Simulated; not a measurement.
# Ta2C: the effect of functional

The system is Ta2C.

```xyz
3
Lattice="3.1059 0.0000 0.0000 -1.5530 2.6898 0.0000 0.0000 0.0000 4.9464" Properties=species:S:1:pos:R:3 pbc="T T T"
Ta    1.5530    0.8966    3.6999
Ta    0.0000    1.7932    1.2465
C     0.0000    0.0000    0.0000
```

Alike in all runs:

```yaml
Program: an electronic-structure code
Task: band structure
Potentials_or_basis: all-electron LAPW, scalar-relativistic
Cutoff: 316 eV (chosen from the basis error)
Basis_error_allowed: 0.002 eV/atom
k_mesh: 10 × 10 × 6
Occupations: fermi-dirac, width 0.05 eV
Spin: no spin polarisation
```

```csv
functional,pressure (GPa)
PBEsol,-3.2
LDA,-8.4
r2SCAN,?
```

What does the run with functional r2SCAN give?

Pressure 1.0 GPa.

Timing: 3 timed runs behind this (inputs of 3 atoms) took 31 to 37 s of wall time each, on 2 threads of Arm Neoverse V2. The hosts were shared, and the program was a development build.
